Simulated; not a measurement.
## CdTe: stiffness from a series of strains

```xyz
6
Lattice="4.6247 0.0000 0.0000 -2.3123 4.0051 0.0000 0.0000 0.0000 10.5000" Properties=species:S:1:pos:R:3 pbc="T T T"
Cd   -1.1414    1.9770    7.0000
Cd    1.1709    2.0281    0.0000
Cd    2.2829    0.0000    3.5000
Te   -1.1495    1.9910    1.7500
Te    1.1628    2.0141    5.2500
Te    2.2990    0.0000    8.7500
```

Atoms are numbered in the order listed.

The cell is the one relaxed in the Materials Project (mp-1492), not relaxed further here; entries there can be hypothetical.

No spin–orbit coupling, which matters for the heavy atoms here.

Computed with DFT, PBE, all-electron LAPW, scalar-relativistic.

Settings: a Γ-centred 9×9×4 k mesh, Fermi–Dirac smearing of 0.03 eV, basis error target 0.5 meV/atom, no spin polarisation.

The strain is applied along the Cartesian axes of the cell as listed (the other components stay zero). Fractional coordinates are held (clamped ions).

σ is the change of stress from the unstrained cell, whose pressure is -0.18 GPa (positive in compression); in σ tension is positive, so slopes are stress–strain coefficients at that pressure. In a metal the k mesh adds noise.

Only quantities that a quadratic follows smoothly over the whole series are listed; rougher ones are left out.

```tsv
εzz	σzz (GPa)	σxx (GPa)
-0.0300	-1.98	-1.04
-0.0100	-0.64	-0.32
0.0000	0.00	0.00
0.0100	0.61	0.30
0.0200	1.20	0.57
0.0300	1.77	0.83
```

Question: Fit the series and read off the stiffness at zero strain.

Answer: Least-squares fits y = p0 + p1 x + p2 x² to the rows give σzz (GPa): p1 = 62.5, p2 = -110; σxx (GPa): p1 = 31.1, p2 = -120. So C33 = 62 GPa and C13 = 31 GPa, for these axes.

Question: One run, at εzz = -0.0200, is withheld. Predict its row.

Answer: The fits give -1.30, -0.67; the run gave -1.30, -0.67.

Run times: 7 timed runs behind this (inputs of 6 atoms) needed 2.6 to 4.2 min of wall time each (median 3.9 min), on 2 threads of Arm Neoverse V1 or Intel Xeon Platinum 8488C (Sapphire Rapids). Launch command: `dft run input.yaml --threads 2 --pin off --max-ram 6144MiB --backend cpu --events-out ev --progress --plain --runs-dir out`. The hosts were shared with other jobs. The program was a development build.
